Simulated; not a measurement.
# KNbO3 (Pm-3m): a series of runs, part 2 of 4

Earlier steps stand in the parts before.

### Step 3. Ladder of functionals, r2SCAN, collinear spin, random start (volume scaled by 1.15)

input.yaml reads:

```yaml
crystal:
  lattice:
    - [4.2213327064, 0.0, 0.0]
    - [0.0, 4.2213327064, 0.0]
    - [0.0, 0.0, 4.2213327064]
  atoms:
    - { symbol: Nb, position: [0.5, 0.5, 0.5], spin: -0.27 }
    - { symbol: K, position: [0.0, 0.0, 0.0] }
    - { symbol: O, position: [0.5, 0.5, 0.0] }
    - { symbol: O, position: [0.5, 0.0, 0.5] }
    - { symbol: O, position: [0.0, 0.5, 0.5] }
hamiltonian:
  xc: r2scan
  pseudopotentials: { kind: nc, accuracy: standard }
magnetization:
  spin_polarized: true
kpoints:
  mp_grid: { grid: [7, 7, 7] }
scf:
  occupations: { method: cold, width: 0.1 }
output:
  forces: true
  stress: true
  eigenvalues: true
  xc_energy_on_converged_density: [lda, pbe, pbesol, rpbe, revpbe, blyp]
```

Potentials or basis: PseudoDojo standard (PBE files).

The run is started by

```sh
dft run input.yaml --threads 2 --pin off --max-ram 5120MiB --backend cpu --events-out ev --progress --plain --runs-dir out
```

Standard output:

```text
Warning: hamiltonian.xc reads the kinetic-energy density τ on the library's norm-conserving files, and those of Nb, K, O were made for PBE. This build holds files of Nb, K, O that were made for r²SCAN, which a deck under this functional can read where it names no table (hamiltonian.pseudopotentials.accuracy or source), types no xc_functional and has no exact exchange, max_exx_coeff or level of output.embedding that keeps them out. To compare such runs, type hamiltonian.pseudopotentials: {kind: paw, frozen_core: stored} on both or, where PAW refuses one, {kind: nc, accuracy: standard}
Warning: RAYON_NUM_THREADS=2 ignored (pool sized by the plan → 2); use --threads N
Engine: dft, aarch64-unknown-linux-gnu
Pseudopotentials: kind: nc
Pseudopotential: Nb, nc, valence charge 13, recommended cutoff 1115.666836 eV (normal), Nb.nc.paw (PseudoDojo's, or run here from an input of PseudoDojo's; its table is named by hamiltonian.pseudopotentials.accuracy)
Pseudopotential: K, nc, valence charge 9, recommended cutoff 1006.821291 eV (normal), K.nc.paw (PseudoDojo's, or run here from an input of PseudoDojo's; its table is named by hamiltonian.pseudopotentials.accuracy)
Pseudopotential: O, nc, valence charge 6, recommended cutoff 1142.878222 eV (normal), O.nc.paw (PseudoDojo's, or run here from an input of PseudoDojo's; its table is named by hamiltonian.pseudopotentials.accuracy)
Functional definition: r2SCAN
  parameter k0 = 0.174
  parameter k1 = 0.065
  parameter a1 = 4.9479
  exchange = r2scan_x(k0 = k0, k1 = k1, a1 = a1)
  correlation = r2scan_c
Crystal: 5 atoms, lattice volume = 75.223 Å³
Basis set: ecut = 1142.878222 eV, 6619 PW (Γ), exchange–correlation on 192×192×192 points (64 copies of the dense FFT grid, shifted against one another)
Bands: 26, of which v1, the nominal top of the filled ones, is band 20 counted from 1 (19 counted from 0)
Symmetry: 48 space group operations
Space group: Pm-3m (ITA 221), of the structure as read, at distance tolerance 4.2e-5 Å
Magnetic group: BNS 221.92 (UNI 1594), of the structure as read, at distance tolerance 4.2e-5 Å
k-points: 20 of 343
Non-local potential: Nb, projectors of the file, l = 0: 2, l = 1: 2, l = 2: 2
Non-local potential: K, projectors of the file, l = 0: 2, l = 1: 2, l = 2: 2
Non-local potential: O, projectors of the file, l = 0: 2, l = 1: 2, l = 2: 1
Initial density: superposition of atomic densities (chi_scale 0.1, normalization cell, long waves kept (reshape's long-wave potential 0.00 eV rms))
Starting moments: Σ|m| = 0.27 μB on 1 of 5 sites
Initial wavefunctions: pseudopotential atomic-orbital guess
Functional: x = r2scan, c = r2scan; τ floored in thin density (d = 2e-4 eV/Å³)
Listed functional: x = slater, c = lda
Listed functional: x = pbe(κ = 0.804, μ = 0.2195149727645171), c = pbe(β = 0.06672455060314922)
Listed functional: x = pbesol(κ = 0.804, μ = 0.12345679012345678), c = pbesol(β = 0.046)
Listed functional: x = rpbe, c = pbe(β = 0.06672455060314922)
Listed functional: x = revpbe(κ = 1.245, μ = 0.2195149727645171), c = pbe(β = 0.06672455060314922)
Listed functional: x = b88, c = lyp
[... 21 lines left out ...]
iter 16 did not close the SCF: its close was put off for a magnetic moment that had not settled (scf_convergence_deferred on its scf_iter line)
SCF iter  16: F=-3907.570462 eV  HF=-3907.570462 eV  |F-HF|=1.89e-10  |Δ(HF+E_count)|=   8.39e-9  S|Δr|=    0.00e0  Δρ=5.79e-7 (↑5.66e-7 ↓5.79e-7)  dr2=2.50e-10  dr2_τ=3.99e-11  dr2_m=1.75e-10  M=0.000 μB ∫|m|=0.000 μB  β_m=0.30  ethr=8.85e-12  ⟨swp⟩=2.6  Hψ=3665  notcnv=0  κ⁻¹=4.3e-7(r=8)
SCF iter  17: F=-3907.570462 eV  HF=-3907.570462 eV  |F-HF|=8.46e-11  |Δ(HF+E_count)|=  2.11e-10  S|Δr|=    0.00e0  Δρ=2.13e-7 (↑2.13e-7 ↓2.13e-7)  dr2=5.38e-11  dr2_τ=6.59e-12  dr2_m=1.53e-11  M=0.000 μB ∫|m|=0.000 μB  ethr=1.00e-12  ⟨swp⟩=1.1  Hψ=2893  notcnv=0
WARN: the starting moments were not kept: the SCF closed with an absolute magnetisation of 6.9e-6 μB, where they sum to 0.27 μB in size (1 site). That is at most 0.1 of that sum. Measured as dr2_m measures the in/out step, that magnetisation stands 8.9e-12 eV from none, at or under the dr2_threshold of 1.0e-7 eV: it is no larger than a step whose dr2_m would equal this threshold. The system may hold no moment; this SCF shows only that its start led to no more than that. To try another start: raise the starting moments (crystal.atoms[].spin, magnetization.per_species, magnetization.initial_magnetization, or on a non-collinear deck that types none of these the spinor_matrix: blocks that start its atoms; where the total moment is fixed, keep their sum and leave initial_magnetization as it is; typed ones take the place of any that the run laid by itself, positive ones on a crystal's lanthanoids without a Hubbard term where scf.initial_density.shell_occupations: [] is typed) or, if the notice of its spin-set hold's release reads "site moments contracting" or "site moments show no strong build", lengthen the hold (scf.mixing.spin_hold: { on: { confirm: 4 } }). Each may lead to a state that holds a moment. A second SCF, from the converged charge density, with the starting moments and any scf.initial_density.shell_occupations laid on it anew, would have followed, and was not run: the deck does not ask for one (magnetization.retry_lost_moments is false, the default). To let it run, set magnetization.retry_lost_moments: true and run the deck again, where that key's refused combinations let it; where memory then withholds it, that run's warning says so.
SCF 1 converged in 17 iterations: F = -3907.570462 eV  dr2 = 5.38e-11
this state was not tested for a lower state beside it, because cold or Methfessel-Paxton smearing, or corrected tetrahedra, fill the levels in a way that the test cannot read (fill_not_monotonic; see scf.lower_state_search)
SCF converged after 17 iterations
Magnetization: 0.0000 μB (20.0000 up, 20.0000 down)
Absolute magnetization: 0.0000 μB (∫|ρ↑−ρ↓|)
Spin contamination: 0.0000 ħ² per cell (⟨S²⟩ above its minimum at these occupations)
Per-site moments (μB) at R_I (Å): [(1.171134648480197e-6, 0.870649870695), (-1.8462259946555262e-8, 1.2312848552152507), (-1.0896602945991169e-6, 0.870649870695), (-1.0896602946142737e-6, 0.870649870695), (-1.0896602946372444e-6, 0.870649870695)]
Free energy (F): -3907.570462 eV
Harris-Foulkes:  -3907.570462 eV  (|F-HF|=8.46e-11)
Internal energy: -3907.570462 eV  (E = F + TS)
E sigma→0 (E₀):  -3907.570462 eV
Fermi energy:    6.903929 eV
Step filling:    the computed levels leave a gap of 1.4934 eV = 14.9 smearing widths at the electron count; against every level under it full and every level over it empty, smearing changes F+E_penalty+E_count by -3.74e-28 meV and its σ→0 estimate by -4.01e-25 meV
--- Per-component energies (eV) ---
  E_band       = -337.317101
  E_kinetic    = 1643.668770
  E_local      = -2961.271819  (includes V_loc(G=0)·N_el)
  E_nonlocal   = 135.950659
  E_hartree    = 845.846463
  E_xc         = -906.175095
  E_vxc        = -907.004093  (∫ρ·V_xc dr)
  E_vtau       = 59.646460  (kinetic-family band-sum trace: ∫τ·v_τ [+ j·A + Jᵃ·Aᵃ] dr)
  E_ewald      = -2665.589439
  E_smearing   = 0.000000  (= −TS)
  E_closure    = 0.000000  (closes the sum)
  Σ components = -3907.570462   (vs F -3907.570462, Δ=0.00e0)
--- Forces (eV/Å), atoms counted from 1 ---
  atom   1  Nb     0.00000000    -0.00000000     0.00000000
  atom   2  K     -0.00000000    -0.00000000    -0.00000000
  atom   3  O      0.00000000     0.00000000     0.00000000
  atom   4  O      0.00000000    -0.00000000     0.00000000
  atom   5  O      0.00000000     0.00000000    -0.00000000
  max |Σ_I F_I| component: 1.41e-28 eV/Å
--- Stress (GPa, compression-positive) ---
      -22.543346       0.000000       0.000000
        0.000000     -22.543346       0.000000
        0.000000       0.000000     -22.543346
  P = ⅓ Tr σ = -22.5433 GPa (-225.433 kbar)
--- E_xc of listed functionals on the converged density (eV per cell; not total energies) ---
  on the closing iteration's output density plus the core of the run's pseudopotentials (for a meta-GGA, its output tau too, plus the cores' where a run under it adds that), as the run's own E_xc is; on PAW an entry holds the one-centre parts besides; self-consistent for r2scan alone
  E_xc = -854.360185  lda
  E_xc = -866.561287  pbe
  E_xc = -856.529979  pbesol
  E_xc = -869.170835  rpbe
  E_xc = -868.443656  revpbe
  E_xc = -862.255960  blyp
--- Band table (eV; the first three rows and the last of 40) ---
  k-point 0 ↑: bands = ["-51.3845", "-26.5486", "-26.5486", "-26.5486", "-22.5408", "-12.0251", "-11.6252", "-11.6252", "-5.2701", "-5.2701", "-5.2701", "3.7957", "3.7957", "3.7957", "5.2680", "5.2680", "5.2680", "5.4563", "5.4563", "5.4563", "7.5778", "7.5778", "7.5778", "10.1284", "10.1284", "12.3316"]
  k-point 1 ↑: bands = ["-51.3843", "-26.5625", "-26.5482", "-26.5482", "-22.5388", "-11.9866", "-11.6231", "-11.5568", "-5.2662", "-5.2662", "-5.2617", "3.3412", "3.7951", "3.7951", "4.9829", "4.9829", "5.0466", "5.2056", "5.3911", "5.3911", "7.5900", "8.0522", "8.0522", "10.1315", "10.8378", "12.7215"]
  k-point 2 ↑: bands = ["-51.3839", "-26.5935", "-26.5474", "-26.5474", "-22.5344", "-11.9470", "-11.6183", "-11.3437", "-5.2575", "-5.2575", "-5.2427", "2.2838", "3.8076", "3.8076", "4.4598", "4.4598", "4.5886", "5.0711", "5.3454", "5.3454", "7.6176", "8.9120", "8.9120", "10.1378", "11.8709", "13.8003"]
  k-point 19 ↓: bands = ["-51.3816", "-26.6135", "-26.6134", "-26.6134", "-22.5190", "-11.1441", "-11.1168", "-11.1168", "-5.3800", "-5.3800", "-5.3630", "1.3749", "1.3749", "1.8721", "2.7332", "2.7847", "2.7847", "6.0445", "6.0445", "6.0844", "10.3887", "10.4112", "10.4112", "14.8353", "14.8353", "15.4323"]
```

Wall time 33 s (2 threads of Arm Neoverse V1, shared host); peak memory 0.9 GiB.

What came out:

```
Free energy            : -3907.5705 eV
Pressure               : -22.5 GPa
Band gap on the k mesh : 1.49 eV, indirect (least direct gap 2.12 eV)
Net moment             : 0.00 μB per cell
Absolute moment        : 0.00 μB per cell
```

Caveat: the meta-GGA runs on potentials made for a GGA; the magnetic or orbital state may not be the lowest; odd divisions of the mesh miss points on the zone boundary, where band edges often lie, so the gap on the mesh can be too wide; the potentials were made for another functional, which shifts forces and pressure; the starting moments weren't kept. A k mesh can miss the band edges.

(Continued in part 3 of 4.)
